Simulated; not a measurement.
# GdBi (Fm-3m): convergence with k mesh

Aim: find how far k mesh must go before the results for GdBi settle, at r2SCAN. This setting moves, with any that are tied to it; all else stays.

Everything below comes from runs of the program. Logs are shortened: lines on timing, memory, paths and dates and some standing lists are left out, and cuts for length are marked.

## 1. The structure

Symmetry: Fm-3m, No. 225, cubic system. The conventional cell has a = 6.388 Å, b = 6.388 Å, c = 6.388 Å, α = 90.00°, β = 90.00°, γ = 90.00°. Bi (site symmetry m-3m) has 6 Gd at 3.19 Å as nearest neighbours. Around Gd (site symmetry m-3m) lie 6 Bi at 3.19 Å.

The cell is a database's computed one.

## 2. With k mesh 2 × 2 × 2

The input, input.yaml:

```yaml
crystal:
  lattice:
    - [0.0, 3.1941487437, 3.1941487437]
    - [3.1941487437, 0.0, 3.1941487437]
    - [3.1941487437, 3.1941487437, 0.0]
  atoms:
    - { symbol: Bi, position: [0.5, 0.5, 0.5] }
    - { symbol: Gd, position: [0.0, 0.0, 0.0], spin: 7.0, spin_axis: [4.95, 4.95, 0.0] }
hamiltonian:
  xc: r2scan
  pseudopotentials: { kind: paw_fr }
magnetization:
  noncollinear: true
  spin_orbit: true
kpoints:
  mp_grid: { grid: [2, 2, 2] }
scf:
  occupations: { method: methfessel_paxton, width: 0.1 }
output:
  forces: true
  stress: true
  eigenvalues: true
```

Potentials or basis: built-in PAW.

Launch:

```console
$ dft run input.yaml --threads 2 --pin off --max-ram 5632MiB --backend cpu --events-out ev --progress --plain --runs-dir out
```

Standard output:

```text
Warning: RAYON_NUM_THREADS=2 ignored (pool sized by the plan → 2); use --threads N
band count auto-derived: 46, from the close of a first SCF at 42 (N_el = 33.0; filled up to band 33; 42 by the electrons, moments and atoms)
Engine: dft, x86_64-unknown-linux-gnu
Pseudopotentials: kind: paw_fr
Pseudopotential: Bi, paw_fr, valence charge 15, recommended cutoff 500 eV (meta_gga), Bi.paw#standard-fr
Pseudopotential: Gd, paw_fr, valence charge 18, recommended cutoff 500 eV (meta_gga), Gd.paw#standard-fr
Functional definition: r2SCAN
  parameter k0 = 0.174
  parameter k1 = 0.065
  parameter a1 = 4.9479
  exchange = r2scan_x(k0 = k0, k1 = k1, a1 = a1)
  correlation = r2scan_c
Crystal: 2 atoms, lattice volume = 65.177 Å³
Basis set: ecut = 500 eV, 1639 PW (Γ), exchange–correlation on 144×144×144 points (64 copies of the dense FFT grid, shifted against one another)
Bands: 42, of which v1, the nominal top of the filled ones, is band 33 counted from 1 (32 counted from 0)
Symmetry: 4 space group operations + 4 with time reversal
Magnetic group: BNS 71.536 (UNI 634), of the structure as read, at distance tolerance 4.0e-5 Å
k-points: 5 of 8 (time reversal used)
Projection manifold: j_resolved (fully-relativistic pseudo-atomic orbitals)
Non-local potential: Bi, projectors of the file, l = 0: 2, l = 1: 4, l = 2: 4, l = 3: 4
Non-local potential: Gd, projectors of the file, l = 0: 3, l = 1: 4, l = 2: 4, l = 3: 6
PAW form: soft (Blöchl's): semilocal exchange-correlation on the pseudo side does not see the compensation charge
PAW frozen core: Bi, regenerated for the run's functional (the file was generated under x = pbe(κ = 0.804, μ = 0.2195149727645171), c = pbe(β = 0.06672455060314922))
PAW frozen core: Gd, regenerated for the run's functional (the file was generated under x = pbe(κ = 0.804, μ = 0.2195149727645171), c = pbe(β = 0.06672455060314922))
PAW one-centre angular grid: Bi, 590 points (default); XC on 285 of its mesh's 2899 points in the sphere
PAW one-centre angular grid: Gd, 2702 points (default); XC on 224 Gauss nodes
Initial density: superposition of atomic densities (chi_scale 0.1, normalization cell, long waves kept (reshape's long-wave potential 0.00 eV rms))
Starting moments: Σ|m| = 7 μB on 1 of 2 sites
Initial wavefunctions: pseudopotential atomic-orbital guess
Functional: x = r2scan, c = r2scan; τ floored in thin density (d = 2e-4 eV/Å³)
SCF iter   1: F=—  HF=-21702.149368 eV  |F-HF|=—  |Δ(HF+E_count)|=         —  Δρ=1.69e-1  dr2=2.36e1  dr2_τ=4.64e-1  dr2_m=6.89e0  ethr=3.10e-3  |M|=5.80e0 ∫|m|=5.87e0 μB  |m|>n=0.0e0 m-floor=0.0e0 τ_xc=2.6e-16  β_m=1.00  ⟨swp⟩=5.4  Hψ=870  notcnv=0
preconditioner: auto → Kerker (q_TF=auto, 2.436 Å⁻¹)  [metal: Δε(μ)=0.030 eV  Ē_g=12.286 eV  σ=0.100 eV  W_gap=0.25  n_scr=14 (ndim 8)  ℏωp=24.8 eV  f_vac=0.000  D(μ)=13.75/eV (n_scr^D=258)]
[... 79 lines left out ...]
SCF iter   3: F=-21706.065729 eV  HF=-21706.065729 eV  |F-HF|=1.74e-7  |Δ(HF+E_count)|=   3.10e-7  S|Δr|=    0.00e0  Δρ=9.44e-6  dr2=8.45e-8  dr2_τ=6.14e-10  dr2_m=1.36e-8  ethr=2.63e-10  |M|=7.17e0 ∫|m|=7.27e0 μB  |m|>n=0.0e0 m-floor=0.0e0 τ_xc=3.1e-3  ⟨swp⟩=3.0  Hψ=878  notcnv=0
SCF 2 converged in 3 iterations: F = -21706.065729 eV  dr2 = 8.45e-8
SCF converged after 29 iterations (26 of them on 42 bands)
Stability not checked: this state was not tested for a lower state beside it, because cold or Methfessel-Paxton smearing, or corrected tetrahedra, fill the levels in a way that the test cannot read (fill_not_monotonic; see scf.lower_state_search)
Magnetization: |M| = 7.1717 μB,  M = (+5.0712, +5.0712, +0.0000) μB
Absolute magnetization: 7.2749 μB (∫|m|, with the PAW one-centre terms)
  site 0: m = (-0.0325, -0.0325, +0.0000) μB, |m| = 0.0459 μB  (R = 1.32 Å)
  site 1: m = (+4.9718, +4.9718, +0.0000) μB, |m| = 7.0312 μB  (R = 1.32 Å)
Free energy (F): -21706.065729 eV
Harris-Foulkes:  -21706.065729 eV  (|F-HF|=1.74e-7)
Internal energy: -21706.061568 eV  (E = F + TS)
E sigma→0 (E₀):  -21706.064689 eV
Entropy (-TS):   -0.004161 eV (-2.081 meV/atom)
Fermi energy:    11.655027 eV
Step filling:    the computed levels leave a gap of 0.0379 eV = 0.4 smearing widths at the electron count; against every level under it full and every level over it empty, smearing changes F+E_penalty+E_count by -1.984 meV and its σ→0 estimate by -0.944 meV
--- Per-component energies (eV) ---
  E_band       = -146.779881
  E_kinetic    = 707.539511
  E_local      = -3682.503459  (includes V_loc(G=0)·N_el)
  E_nonlocal   = 845.603464
  E_hartree    = 1394.705773
  E_xc         = -365.582554
  E_vxc        = -437.858348  (∫ρ·V_xc dr)
  E_paw        = -17106.960545  (= ΣΔE_a)
  E_vpaw       = -394.820315  (= ΣTr[D̂ρ^β])
  E_aug_tail   = -0.000240  (compensation charges beyond the density's cutoff)
  E_vtau       = 25.846467  (kinetic-family band-sum trace: ∫τ·v_τ [+ j·A + Jᵃ·Aᵃ] dr)
  E_ewald      = -3500.052059
  E_core_change = 1.188541  (= ΣΔE_core)
  E_smearing   = -0.004161  (= −TS)
  E_closure    = -0.000000  (closes the sum)
  Σ components = -21706.065729   (vs F -21706.065729, Δ=0.00e0)
--- Forces (eV/Å), atoms counted from 1 ---
  atom   1  Bi     0.00000000     0.00000000     0.00000000
  atom   2  Gd     0.00000000    -0.00000000     0.00000000
  max |Σ_I F_I| component: 2.27e-23 eV/Å
--- Stress (GPa, compression-positive) ---
        0.691945       0.023160       0.000000
        0.023160       0.691945      -0.000000
        0.000000       0.000000       0.588500
  P = ⅓ Tr σ = 0.6575 GPa (6.575 kbar)
--- Band table (eV; the first three rows and the last of 5) ---
  k-point 0: bands = ["-35.8982", "-32.2262", "-15.1327", "-14.2800", "-12.6496", "-12.6460", "-12.6447", "-12.6440", "-11.3800", "-10.1123", "-9.6782", "-9.6748", "-9.6712", "-9.6701", "-9.6343", "-9.6309", "-9.4196", "-8.8845", "0.0217", "0.0686", "5.4878", "5.5913", "5.6841", "5.8291", "5.8922", "6.0334", "6.1477", "10.2806", "10.3852", "11.9152", "12.2714", "12.2948", "12.3377", "12.4197", "12.6080", "12.6665", "12.8616", "12.9384", "13.0358", "13.0407", "13.0488", "13.0502", "13.2103", "13.2852", "13.3165", "13.7490"]
  k-point 1: bands = ["-35.8952", "-32.2215", "-15.1649", "-14.3305", "-12.6837", "-12.6620", "-12.6540", "-12.6349", "-11.3938", "-10.2569", "-9.8180", "-9.7036", "-9.6373", "-9.6245", "-9.6086", "-9.5528", "-9.3651", "-8.7759", "1.1577", "1.2070", "5.5034", "5.6137", "5.7171", "5.8140", "5.9386", "6.0563", "6.1687", "6.9021", "7.1999", "9.0998", "9.2299", "9.7996", "10.0731", "12.5377", "12.6353", "12.7932", "12.8156", "13.0006", "13.0396", "13.1411", "13.8999", "13.9539", "14.2329", "14.8178", "15.1167", "15.1204"]
  k-point 2: bands = ["-35.8952", "-32.2215", "-15.1716", "-14.3199", "-12.6708", "-12.6640", "-12.6539", "-12.6337", "-11.4292", "-10.2524", "-9.8669", "-9.6941", "-9.6332", "-9.6327", "-9.6132", "-9.5614", "-9.1906", "-8.8791", "1.1577", "1.2077", "5.5053", "5.6069", "5.7150", "5.8284", "5.9355", "6.0497", "6.1712", "6.8958", "7.2048", "9.1270", "9.1751", "9.9463", "9.9516", "12.5560", "12.6581", "12.7035", "12.8900", "12.9289", "13.0673", "13.1605", "13.9066", "13.9249", "14.2712", "14.8157", "15.0672", "15.1359"]
  k-point 4: bands = ["-35.8946", "-32.2207", "-15.1626", "-14.3059", "-12.6419", "-12.6416", "-12.6380", "-12.6363", "-11.4440", "-10.1753", "-9.6680", "-9.6657", "-9.6645", "-9.6599", "-9.6195", "-9.6179", "-9.4732", "-8.9769", "0.8410", "0.8912", "5.4978", "5.5962", "5.6970", "5.8004", "5.9192", "6.0374", "6.1615", "8.2507", "8.5531", "10.0569", "10.1254", "10.9707", "11.2982", "11.3058", "11.6508", "12.5680", "12.6536", "12.8614", "12.9937", "13.0724", "13.1802", "13.2568", "13.8296", "14.3588", "14.5633", "14.5935"]
```

Wall time 30 s (2 threads of Intel Xeon 6975P-C (Granite Rapids), shared host); peak memory 0.82 GiB.

Results:

| Quantity | Value |
| --- | --- |
| Free energy | -21706.0657 eV |
| Pressure | 0.7 GPa |
| Band gap on the k mesh | none (metal or under the smearing width) |
| Net moment | 7.17 μB per cell |
| Absolute moment | 7.27 μB per cell |

## 3. With k mesh 3 × 3 × 3

Changes to input.yaml since step 2:

```diff
@@ -15,3 +15,3 @@
 kpoints:
-  mp_grid: { grid: [2, 2, 2] }
+  mp_grid: { grid: [3, 3, 3] }
 scf:
```

Potentials or basis: built-in PAW.

Launch:

```console
$ dft run input.yaml --threads 2 --pin off --max-ram 5632MiB --backend cpu --events-out ev --progress --plain --runs-dir out
```

Run time: 25 s. Hardware: 2 threads of Intel Xeon 6975P-C (Granite Rapids), shared host; peak memory 0.84 GiB.

What came out:

| Quantity | Value |
| --- | --- |
| Free energy | -21706.7938 eV |
| Pressure | -0.5 GPa |
| Band gap on the k mesh | none (metal or under the smearing width) |
| Net moment | 7.14 μB per cell |
| Absolute moment | 7.35 μB per cell |

## 4. With k mesh 4 × 4 × 4

Changes to input.yaml since step 3:

```diff
@@ -15,3 +15,3 @@
 kpoints:
-  mp_grid: { grid: [3, 3, 3] }
+  mp_grid: { grid: [4, 4, 4] }
 scf:
```

Launch:

```console
$ dft run input.yaml --threads 2 --pin off --max-ram 5632MiB --backend cpu --events-out ev --progress --plain --runs-dir out
```

It took 29 s on 2 threads of Intel Xeon 6975P-C (Granite Rapids), shared host; peak memory 0.9 GiB.

What came out:

- Free energy: -21706.8973 eV
- Pressure: -0.3 GPa
- Band gap on the k mesh: none (metal or under the smearing width)
- Net moment: 7.03 μB per cell
- Absolute moment: 7.21 μB per cell

## 5. With k mesh 5 × 5 × 5

Changes to input.yaml since step 4:

```diff
@@ -15,3 +15,3 @@
 kpoints:
-  mp_grid: { grid: [4, 4, 4] }
+  mp_grid: { grid: [5, 5, 5] }
 scf:
```

Launch:

```console
$ dft run input.yaml --threads 2 --pin off --max-ram 5632MiB --backend cpu --events-out ev --progress --plain --runs-dir out
```

Run time: 41 s. Hardware: 2 threads of Intel Xeon 6975P-C (Granite Rapids), shared host; peak memory 0.93 GiB.

What came out:

* Free energy: -21706.9251 eV
* Pressure: -0.5 GPa
* Band gap on the k mesh: none (metal or under the smearing width)
* Net moment: 7.02 μB per cell
* Absolute moment: 7.22 μB per cell

## 6. With k mesh 7 × 7 × 7

Changes to input.yaml since step 5:

```diff
@@ -15,3 +15,3 @@
 kpoints:
-  mp_grid: { grid: [5, 5, 5] }
+  mp_grid: { grid: [7, 7, 7] }
 scf:
```

Potentials or basis: built-in PAW.

Launch:

```console
$ dft run input.yaml --threads 2 --pin off --max-ram 5632MiB --backend cpu --events-out ev --progress --plain --runs-dir out
```

Run time: 77 s. Hardware: 2 threads of Intel Xeon 6975P-C (Granite Rapids), shared host; peak memory 1.1 GiB.

The run converged. Its results:

```
Free energy            : -21706.9345 eV
Pressure               : -0.6 GPa
Band gap on the k mesh : none (metal or under the smearing width)
Net moment             : 7.01 μB per cell
Absolute moment        : 7.22 μB per cell
```

## 7. With k mesh 8 × 8 × 8

Changes to input.yaml since step 6:

```diff
@@ -15,3 +15,3 @@
 kpoints:
-  mp_grid: { grid: [7, 7, 7] }
+  mp_grid: { grid: [8, 8, 8] }
 scf:
```

Launch:

```console
$ dft run input.yaml --threads 2 --pin off --max-ram 5632MiB --backend cpu --events-out ev --progress --plain --runs-dir out
```

It took 93 s on 2 threads of Intel Xeon 6975P-C (Granite Rapids), shared host; peak memory 1.2 GiB.

Results (log left out):

- Free energy: -21706.9345 eV
- Pressure: -0.6 GPa
- Band gap on the k mesh: none (metal or under the smearing width)
- Net moment: 7.00 μB per cell
- Absolute moment: 7.21 μB per cell

## 8. With k mesh 10 × 10 × 10

Changes to input.yaml since step 7:

```diff
@@ -15,3 +15,3 @@
 kpoints:
-  mp_grid: { grid: [8, 8, 8] }
+  mp_grid: { grid: [10, 10, 10] }
 scf:
```

Launch:

```console
$ dft run input.yaml --threads 2 --pin off --max-ram 5632MiB --backend cpu --events-out ev --progress --plain --runs-dir out
```

Run time: 5.6 min. Hardware: 2 threads of Intel Xeon 6975P-C (Granite Rapids), shared host; peak memory 1.6 GiB.

The run converged. Its results:

```yaml
Free_energy: -21706.9355 eV
Pressure: -0.6 GPa
Band_gap_on_the_k_mesh: none (metal or under the smearing width)
Net_moment: 7.00 μB per cell
Absolute_moment: 7.21 μB per cell
```

## 9. With k mesh 12 × 12 × 12

Changes to input.yaml since step 8:

```diff
@@ -15,3 +15,3 @@
 kpoints:
-  mp_grid: { grid: [10, 10, 10] }
+  mp_grid: { grid: [12, 12, 12] }
 scf:
```

Potentials or basis: built-in PAW.

Launch:

```console
$ dft run input.yaml --threads 2 --pin off --max-ram 5632MiB --backend cpu --events-out ev --progress --plain --runs-dir out
```

Run time: 5.5 min. Hardware: 2 threads of Intel Xeon 6975P-C (Granite Rapids), shared host; peak memory 2.1 GiB.

The run converged. Its results:

```yaml
Free_energy: -21706.9351 eV
Pressure: -0.6 GPa
Band_gap_on_the_k_mesh: none (metal or under the smearing width)
Net_moment: 7.00 μB per cell
Absolute_moment: 7.21 μB per cell
```

## 10. Summary

```csv
k mesh,"energy less the tightest run, at zero smearing (meV/atom)",pressure (GPa),absolute moment (μB),SCF cycles,CPU time (s),peak memory (GiB)
2 × 2 × 2,435.18,0.66,7.27,29,58,0.82
3 × 3 × 3,70.82,-0.49,7.35,18,47,0.84
4 × 4 × 4,18.87,-0.32,7.21,22,56,0.9
5 × 5 × 5,4.99,-0.46,7.22,23,80,0.93
7 × 7 × 7,0.24,-0.58,7.22,23,150,1.1
8 × 8 × 8,0.26,-0.58,7.21,18,180,1.2
10 × 10 × 10,-0.22,-0.60,7.21,23,660,1.6
12 × 12 × 12,0.00,-0.59,7.21,23,650,2.1
```

Against the tightest run, the energy stays within 1 meV/atom from 7 × 7 × 7 on; the pressure stays within 0.1 GPa from 7 × 7 × 7 on; the absolute moment stays within 0.02 μB from 4 × 4 × 4 on. Meshes of other sizes hit other points, so gaps and Fermi surfaces needn't settle smoothly. The tightest run that finished is the yardstick and may itself not be fully converged.

Caveats: the magnetic or orbital state may not be the lowest; without U or exact exchange the f levels are misplaced, which can shift volumes; the PAW data sets come from PBE, with cores solved anew for the run's functional, which leaves a small shift of forces and pressure.
